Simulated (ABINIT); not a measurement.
A run of ABINIT 10.8.3 (patched build):

Contents of run.abi:

```
pp_dirpath "./"
pseudos "Bi.upf, Lu.upf"

acell 3*1.0 Angstrom
rprim
     0.0000000000     3.1019669897     3.1019669897
     3.1019669897     0.0000000000     3.1019669897
     3.1019669897     3.1019669897     0.0000000000
ntypat 2
znucl 83 71
natom 2
typat 1 2
xred
     0.0000000000     0.0000000000     0.0000000000
     0.5000000000     0.5000000000     0.5000000000

ecut 46.0

kptopt 1
ngkpt 6 6 6
nshiftk 1
shiftk 0.0 0.0 0.0

ixc -116133

nband 24
occopt 3
tsmear 0.00183747

nstep 100
tolvrs 1.0e-10

iomode 3
prtwf 0
prtden 0
prteig 0
prtebands 0
enunit 1
```

Potentials or basis: PseudoDojo NC SR PBEsol v0.4.1 standard.

Run with:

```sh
$ mpirun --bind-to none -np 4 abinit run.abi > log 2>&1
```

Hardware: 4 MPI ranks on Arm Neoverse V1, on a shared host.

**Question.** How long does it take, and how much memory?

**Answer.** It took 58 s on 4 MPI ranks on Arm Neoverse V1, on a shared host, peak memory 0.44 GiB a rank. Counts: scf iterations 22, mpi ranks 4, k points 16, bands 24, plane waves 6022.
